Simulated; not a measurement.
# AlP (F-43m): band structure with PBEsol

Aim: the band structure of AlP with PBEsol.

Everything below comes from runs of the program. Logs are shortened: lines on timing, memory, paths and dates and some standing lists are left out, and cuts for length are marked.

**Measured values to compare with.**

A printed reference work, data compilation reports, for a bulk crystal of AlP at 4.2 K: band gap 2.505 eV (indirect).

The runs below are set against these values where they give the same quantity.

## 1. The structure

It takes space group F-43m (No. 216, cubic). Conventional cell: a = 5.451 Å, b = 5.451 Å, c = 5.451 Å, α = 90.00°, β = 90.00°, γ = 90.00°. P (site symmetry -43m) has 4 Al at 2.36 Å as nearest neighbours. Al (site symmetry -43m) has 4 P at 2.36 Å as nearest neighbours.

## 2. Band structure, PBEsol

input.yaml

```yaml
crystal:
  lattice:
    - [0.0, 2.7255, 2.7255]
    - [2.7255, 0.0, 2.7255]
    - [2.7255, 2.7255, 0.0]
  atoms:
    - { symbol: P, position: [0.75, 0.75, 0.75] }
    - { symbol: Al, position: [0.0, 0.0, 0.0] }
kpoints:
  mp_grid: { grid: [8, 8, 8] }
  band_path:
    path:
      - [0.0, 0.0, 0.0]
      - [0.5, 0.0, 0.5]
      - [0.5, 0.25, 0.75]
      - [0.375, 0.375, 0.75]
      - [0.0, 0.0, 0.0]
      - [0.5, 0.5, 0.5]
      - [0.625, 0.25, 0.625]
      - [0.5, 0.25, 0.75]
    npoints: 10
scf:
  occupations: { method: fermi_dirac, width: 0.05 }
hamiltonian:
  xc: pbesol
  pseudopotentials: { kind: all_electron, lapw: { basis_error: 0.001 } }
output:
  forces: true
  stress: true
  eigenvalues: true
```

Potentials or basis: all-electron LAPW, scalar-relativistic.

Launch:

```
$ dft run input.yaml --threads 1 --pin off --max-ram 3072MiB --backend cpu --events-out ev --progress --plain --runs-dir out
```

What it wrote:

```text
Warning: RAYON_NUM_THREADS=1 ignored (pool sized by the plan → 1); use --threads N
LAPW: plane waves up to 7.567 Å⁻¹, error target 1.0e-3 eV per atom; small_component_spin mean_spin; Al in spheres of 1.211 Å, 11 of its electrons in bands, Dirac shells []; P in spheres of 1.150 Å, 13 of its electrons in bands, Dirac shells [] (how accurate: hamiltonian.pseudopotentials.lapw.basis_error, Limitations)
Engine: dft, aarch64-unknown-linux-gnu
Pseudopotentials: kind: all_electron
Pseudopotential: P, LAPW, valence charge 13, lapw/all_electron/scalar/gaussian/P, Koelling and Harmon's equation, gaussian nucleus
Pseudopotential: Al, LAPW, valence charge 11, lapw/all_electron/scalar/gaussian/Al, Koelling and Harmon's equation, gaussian nucleus
Functional definition: PBEsol
  exchange = pbesol_x
  correlation = pbesol_c
Crystal: 2 atoms, lattice volume = 40.492 Å³
Basis set: ecut = 218.15257542351583 eV, 307 PW (Γ), exchange–correlation at level 2
Bands: 16, of which v1, the nominal top of the filled ones, is band 12 counted from 1 (11 counted from 0)
Symmetry: 24 space group operations
Space group: F-43m (ITA 216), of the structure as read, at distance tolerance 3.4e-5 Å
k-points: 29 of 512 (time reversal used)
Non-local potential: P, projectors of the file, none
Non-local potential: Al, projectors of the file, none
Initial density: superposition of atomic densities (chi_scale 0.1, normalization cell, long waves kept (reshape's long-wave potential 0.00 eV rms))
Initial wavefunctions: plane waves of lowest kinetic energy (no species holds an atomic orbital)
Functional: x = pbesol(κ = 0.804, μ = 0.12345679012345678), c = pbesol(β = 0.046)
iter 1 solved again at ethr=4.81e-3 eV; its pass at ethr=1.00e-1 eV (dr2=1.16e0 eV) is discarded
SCF iter   1: F=—  HF=-15889.436459 eV  |F-HF|=—  |Δ(HF+E_count)|=         —  Δρ=4.42e-2  dr2=1.16e0  ethr=4.81e-3  ⟨swp⟩=2.0  Hψ=3372  notcnv=0
preconditioner: auto → none  [insulator: Δε(μ)=2.140 eV  Ē_g=10.245 eV  σ=0.050 eV  W_gap=1.00  n_scr=14 (ndim 8)  ℏωp=16.5 eV  f_vac=0.000  D(μ)=0.00/eV (n_scr^D=0)  ε∞_Penn≈3.6]
iter 2 solved again at ethr=2.86e-4 eV; its pass at ethr=4.81e-3 eV (dr2=6.87e-2 eV) is discarded
SCF iter   2: F=—  HF=-15889.092300 eV  |F-HF|=—  |Δ(HF+E_count)|=   3.44e-1  Δρ=1.50e-2  dr2=6.84e-2  ethr=2.86e-4  ⟨swp⟩=2.0  Hψ=2358  notcnv=0
SCF iter   3: F=—  HF=-15889.076389 eV  |F-HF|=—  |Δ(HF+E_count)|=         —  Δρ=5.76e-3  dr2=1.11e-2  ethr=2.85e-4  ⟨swp⟩=2.0  Hψ=1305  notcnv=0
the basis was enlarged: its passes take 230.2 KiB over the memory plan, 1 of 1 planned eigensolver slots
SCF iter   4: F=—  HF=-15889.074955 eV  |F-HF|=—  |Δ(HF+E_count)|=   1.43e-3  Δρ=4.32e-4  dr2=4.36e-5  ethr=4.63e-5  ⟨swp⟩=2.0  Hψ=1190  notcnv=0
SCF iter   5: F=—  HF=-15889.074972 eV  |F-HF|=—  |Δ(HF+E_count)|=   1.70e-5  Δρ=6.22e-5  dr2=9.29e-7  ethr=1.82e-7  ⟨swp⟩=3.0  Hψ=1272  notcnv=0
SCF iter   6: F=-15889.074973 eV  HF=-15889.074973 eV  |F-HF|=4.20e-8  |Δ(HF+E_count)|=   3.43e-7  Δρ=1.24e-5  dr2=3.76e-8  ethr=3.87e-9  ⟨swp⟩=2.9  Hψ=1248  notcnv=0
SCF 1 converged in 6 iterations: F = -15889.074973 eV  dr2 = 3.76e-8
NSCF: frozen V_eff on 71 k-points
SCF converged after 6 iterations
Free energy (F): -15889.074973 eV
Harris-Foulkes:  -15889.074973 eV  (|F-HF|=4.20e-8)
Internal energy: -15889.074973 eV  (E = F + TS)
E sigma→0 (E₀):  -15889.074973 eV
Entropy (-TS):   -0.000000 eV (-0.000 meV/atom)
Fermi energy:    7.016095 eV
--- Per-component energies (eV) ---
  E_band       = -1507.230695
  E_kinetic    = 15932.795299
  E_xc         = -1109.454602
  E_electrostatic = -30712.415669  (all electrons and nuclei)
  E_smearing   = -0.000000  (= −TS)
  E_closure    = 0.000000  (closes the sum)
  E_atoms      = -15878.092778  (free atoms, spherical and without spin; not in F)
  Σ components = -15889.074973   (vs F -15889.074973, Δ=0.00e0)
  Basis errors (estimates in eV, not in F): energy 4.9e-4 per atom: plane waves 4.4e-4 (2.7e-4 summed), levels above the bands 7.8e-59, relativity 6.6e-9, radial functions 4.4e-5, core shells 2.0e-13; eigenvalues (radial functions only) 1.3e-6; not estimated: angular momenta, meshes, grids; target (lapw.basis_error) 1.0e-3; muffin-tin radii Al 1.211 Å, P 1.150 Å
--- Forces (eV/Å), atoms counted from 1 ---
  atom   1  P      0.00000000     0.00000000     0.00000000
  atom   2  Al    -0.00000000     0.00000000     0.00000000
  max |Σ_I F_I| component: 1.39e-17 eV/Å
--- Stress (GPa, compression-positive) ---
        0.896041      -0.000000      -0.000000
       -0.000000       0.896041       0.000000
       -0.000000       0.000000       0.896041
  P = ⅓ Tr σ = 0.8960 GPa (8.960 kbar)
--- Band table (eV; the first three rows and the last of 29) ---
  k-point 0: bands = ["-160.1378", "-110.8660", "-110.8660", "-110.8660", "-95.7741", "-57.4527", "-57.4527", "-57.4527", "-5.2655", "6.2904", "6.2904", "6.2904", "9.5257", "10.7995", "10.7995", "10.7995"]
  k-point 1: bands = ["-160.1378", "-110.8660", "-110.8660", "-110.8660", "-95.7741", "-57.4528", "-57.4527", "-57.4527", "-5.0909", "5.0467", "6.1398", "6.1398", "9.9418", "11.0855", "11.0855", "11.3277"]
  k-point 2: bands = ["-160.1378", "-110.8660", "-110.8660", "-110.8660", "-95.7741", "-57.4529", "-57.4527", "-57.4527", "-4.5988", "3.0748", "5.8422", "5.8422", "9.5510", "11.3849", "11.3849", "13.1565"]
  k-point 28: bands = ["-160.1378", "-110.8660", "-110.8659", "-110.8659", "-95.7741", "-57.4530", "-57.4529", "-57.4529", "-2.8295", "1.3380", "3.0502", "3.4118", "10.5102", "12.2131", "12.3286", "12.5981"]
```

Wall time 7.7 s (1 thread of Arm Neoverse V1, shared host); peak memory 0.23 GiB.

Results:

* Free energy: -15889.0750 eV
* Pressure: 0.9 GPa
* Band gap on the k mesh: 1.43 eV, indirect (least direct gap 3.24 eV)
* Band gap along the path: 1.43 eV, indirect (least direct gap 3.24 eV)

Levels at the corners of the path, in eV from the valence-band top:
```
point  band 9  band 10  band 11  band 12  band 13  band 14  band 15  band 16
    Γ  -11.56     0.00     0.00     0.00     3.24     4.51     4.51     4.51
    X   -9.17    -5.36    -2.13    -2.13     1.43     2.37    11.03    11.03
    W   -9.12    -4.95    -3.24    -2.88     4.22     5.92     6.04     6.31
    K   -9.20    -5.06    -3.49    -1.76     2.31     5.04     8.41     8.69
    Γ  -11.56     0.00     0.00     0.00     3.24     4.51     4.51     4.51
    L   -9.85    -5.60    -0.77    -0.77     2.75     4.74     4.74     8.10
    U   -9.20    -5.06    -3.49    -1.76     2.31     5.04     8.41     8.69
    W   -9.12    -4.95    -3.24    -2.88     4.22     5.92     6.04     6.31
```

## 3. How close it comes

Step 2. Against the measured gap of AlP, 2.505 eV (indirect; 4.2 K; a printed reference work, data compilation), the calculated 1.43 eV is off by -1.07 eV. The value is that of PBEsol, without temperature or zero-point motion. Semilocal functionals fall short of measured gaps as a rule.
